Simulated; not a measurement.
**How RbLaS2 answers to pressure**

```cif
data_structure
_symmetry_space_group_name_H-M 'P 1'
_symmetry_Int_Tables_number 1
_cell_length_a 8.0357
_cell_length_b 8.0357
_cell_length_c 8.0357
_cell_angle_alpha 31.008
_cell_angle_beta 31.008
_cell_angle_gamma 31.008
_cell_volume 122.16
loop_
_atom_site_label
_atom_site_type_symbol
_atom_site_fract_x
_atom_site_fract_y
_atom_site_fract_z
_atom_site_occupancy
Rb1 Rb 0.00000 0.00000 0.00000 1
La1 La 0.50000 0.50000 0.50000 1
S1 S 0.23370 0.23370 0.23370 1
S2 S 0.76630 0.76630 0.76630 1
```

The runs use the primitive cell with vectors (2.148, 1.240, 7.643), (-2.148, 1.240, 7.643), (0.000, -2.480, 7.643) Å, to which the k mesh refers.

The cell is a measured one (Crystallography Open Database entry 4030785); the temperature and pressure of the measurement aren't taken into account, and nothing was relaxed.

No spin–orbit coupling, which matters for the heavy atoms here.

Method: DFT, PBE, all-electron LAPW, scalar-relativistic.

Settings: a Γ-centred 7×7×7 k mesh, Fermi–Dirac smearing of 0.01 eV, basis error target 0.5 meV/atom, no spin polarisation.

The cell is scaled evenly with fractional coordinates held. Semilocal gaps are too small, but their slopes carry over better.

| V/V(cell) | P (GPa) | gap on the k mesh (eV) |
| --- | --- | --- |
| 0.9750 | 1.92 | 2.647 |
| 1.0000 | 0.62 | 2.663 |
| 1.0250 | -0.52 | 2.676 |
| 1.0500 | -1.52 | 2.685 |

Q: From the rows at 0.9750 and 1.0250, what is the bulk modulus at the cell's volume?

A: B = −ΔP/Δln V = −[(-0.52) − (1.92)]/0.05001 = 48.8 GPa.

Q: What are the gap's volume deformation potential and pressure coefficient?

A: dEg/dln V = (2.676 − 2.647)/0.05001 = 0.58 eV, and dEg/dP = −(dEg/dln V)/B = -12 meV/GPa: pressure narrows the gap.

Q: Predict the row at V/V(cell) = 0.9500. How far is a linear estimate of P off?

A: P = 3.40 GPa, gap 2.626 eV. The linear estimate P(cell) − B ln(V/V(cell)) = 3.12 GPa misses by 0.28 GPa, since the modulus grows under compression.

Cost: 5 timed runs behind this (inputs of 4 atoms) took 36 to 70 s of wall time each (median 42 s), on one thread of Intel Xeon at 2.7 GHz (where recorded). Some hosts were shared, and the program was a development build.
